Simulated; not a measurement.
Input and command of a plane-wave DFT calculation:

```yaml
crystal:
  lattice:
    - [5.6249945171, 0.0, 0.0560719389]
    - [0.0, 3.94632842, 0.0]
    - [-2.9945436964, 0.0, 7.3042325152]
  atoms:
    - { symbol: K, position: [0.2812935113, 0.748440151, 0.0684768761] }
    - { symbol: K, position: [0.7187064887, 0.248440151, 0.4315231239] }
    - { symbol: K, position: [0.7187064887, 0.251559849, 0.9315231239] }
    - { symbol: K, position: [0.2812935113, 0.751559849, 0.5684768761] }
    - { symbol: H, position: [0.8113902176, 0.7446059285, 0.2462530404] }
    - { symbol: H, position: [0.2141559653, 0.2469629057, 0.2841213423] }
    - { symbol: H, position: [0.1344076203, 0.2088589334, 0.7186066915] }
    - { symbol: H, position: [0.772308295, 0.6709927907, 0.6822267289] }
    - { symbol: O, position: [0.9152823249, 0.8736226442, 0.1918669642] }
    - { symbol: O, position: [0.0591714923, 0.371265667, 0.2777586531] }
    - { symbol: O, position: [0.1389198373, 0.1729124939, 0.8432733039] }
    - { symbol: O, position: [0.9543642475, 0.7107786366, 0.7558932758] }
basis:
  ecutwfc: 420
kpoints:
  mp_grid: { grid: [4, 4, 4] }
hamiltonian:
  xc: pbe
  dispersion: d3bj
scf:
  occupations: { method: gaussian, width: 0.1 }
output:
  forces: true
  stress: true
  eigenvalues: true
```

```bash
dft run input.yaml --threads 2 --pin off --max-ram 5120MiB --backend cpu --events-out ev --progress --plain --runs-dir out
```

Processor: Intel(R) Xeon(R) Platinum 8488C (Sapphire Rapids), 2 threads, on a host shared with other jobs.

Task: How long does it run, and how much memory does it take?

Result: About 8.9 s on 2 threads of Intel(R) Xeon(R) Platinum 8488C (Sapphire Rapids) (shared host), peak memory 0.54 GiB. It solves 44 bands at 36 k points (the mesh reduced by the symmetry that the task leaves, which can be less than the crystal's) with about 3205 plane waves, in 11 SCF iterations.
